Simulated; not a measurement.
**InGa$_{3}$N$_{4}$: random displacements**

Level of theory: DFT LDA, scalar-relativistic, plane waves, PAW. Cutoff 420 eV, Γ-centred 12×12×4 k-points, Gaussian smearing of 0.05 eV. No spin polarisation. Energies are free energies at this smearing, counted from the undisturbed cell; pressure is positive in compression.

Reference structure (as given, not relaxed at this level, and it needn't be the usual structure):

```
In Ga N
1.0
     3.30561    0.00000    0.00000
    -1.65280    2.86274    0.00000
     0.00000    0.00000   10.82516
In Ga N
1 3 4
Direct
  0.00000 0.00000 0.99853
  0.66667 0.33333 0.25949
  0.66667 0.33333 0.73801
  0.00000 0.00000 0.49822
  0.66667 0.33333 0.07996
  0.66667 0.33333 0.55597
  0.00000 0.00000 0.31644
  0.00000 0.00000 0.79518
```

The atoms are displaced (Å, in the unstrained cell):

```tsv
atom	ux	uy	uz
In1	0.139	0.080	0.076
Ga2	-0.156	-0.044	-0.104
Ga3	-0.065	-0.127	-0.081
Ga4	-0.008	-0.081	0.038
N5	0.099	0.058	0.034
N6	0.034	0.002	-0.067
N7	0.095	0.025	0.015
N8	-0.139	0.087	0.089
```

Strain (Voigt, engineering shear): (0.0084, 0.0093, -0.0025, 0.0067, -0.0111, 0.0176).

(1) What are the energy change, the stress and the forces?

## Answers

(1) ΔE = 129.3 meV/atom; stress (xx, yy, zz, yz, xz, xy; compression positive) (-9.74, -10.06, -6.98, -1.21, 0.97, -0.85) GPa; gap on the mesh 0.16 eV.
```csv
atom,Fx (eV/Å),Fy,Fz
In1,-0.69,-0.31,-0.91
Ga2,2.03,1.05,2.42
Ga3,-0.66,0.97,1.26
Ga4,0.38,1.01,-1.78
N5,0.20,0.19,-1.41
N6,-0.42,-0.96,1.14
N7,-1.98,-1.12,0.10
N8,1.14,-0.82,-0.82
```

Cost: 1 run of about 2 core-minutes, on AMD EPYC 7R43 (Zen 3) (shared hosts).